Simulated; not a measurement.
The system is InSe.

```xyz
4
Lattice="2.0000 1.1547 8.4400 -2.0000 1.1547 8.4400 0.0000 -2.3094 8.4400" Properties=species:S:1:pos:R:3 pbc="T T T"
In    0.0000    0.0000   22.4994
In    0.0000    0.0000    0.0000
Se    0.0000    0.0000    4.3525
Se    0.0000    0.0000    9.7102
```

* Program: an electronic-structure code
* Task: relaxation of cell and atoms
* Functional: RPBE
* Potentials or basis: built-in PAW
* Cutoff: 420 eV (not typed: the program's choice for these potentials)
* k mesh: 8 × 8 × 8
* Occupations: fermi-dirac, width 0.05 eV
* Spin: no spin polarisation

At the start: volume 29.24 Å³/atom.

**Question.** How do energy, volume and symmetry change on relaxing?

**Answer.** It ends after 13 steps and the volume is 39.10 Å³/atom (+33.7 %); space group R3m (No. 160, to 0.05 Å).

The path:
```
step  energy change (eV)  largest force (eV/Å)  volume (Å³)
   1              0.0000                0.4013       116.95
   2             -0.1937                0.2328       134.50
   3             -0.2195                0.1695       138.64
   4             -0.2367                0.1007       141.04
   5             -0.2440                0.0347       145.09
   6             -0.2451                0.0124       145.78
   7             -0.2455                0.0037       144.97
   8             -0.2543                0.0055       144.97
   9             -0.2574                0.0071       147.50
  10             -0.2601                0.0157       152.26
  11             -0.2603                0.0089       155.12
  12             -0.2602                0.0082       156.40
  13             -0.2618                0.0082       156.40
```

Final structure:
```cif
data_structure
_symmetry_space_group_name_H-M 'P 1'
_symmetry_Int_Tables_number 1
_cell_length_a 10.7533
_cell_length_b 10.7533
_cell_length_c 10.7533
_cell_angle_alpha 22.255
_cell_angle_beta 22.255
_cell_angle_gamma 22.255
_cell_volume 156.40
loop_
_atom_site_label
_atom_site_type_symbol
_atom_site_fract_x
_atom_site_fract_y
_atom_site_fract_z
_atom_site_occupancy
In1 In 0.89882 0.89882 0.89882 1
In2 In 0.98984 0.98984 0.98984 1
Se1 Se 0.19198 0.19198 0.19198 1
Se2 Se 0.36336 0.36336 0.36336 1
```

Caveat: the volume moved by over 15 %; the plane-wave basis is chosen anew once the cell has moved, so the energies of steps on either side of that aren't comparable; the PAW data sets come from PBE, with cores solved anew for the run's functional, which leaves a small shift of forces and pressure.

Cost: the RPBE cell relaxation behind this (4 atoms in its input) needed 5.3 min of wall time on 2 threads of AMD EPYC 7R43 (Zen 3), with a peak memory of 0.6 GiB. The command was `dft run input.yaml --threads 2 --pin off --max-ram 5632MiB --backend cpu --events-out ev --progress --plain --runs-dir out`. The host was shared, and the program was a development build.
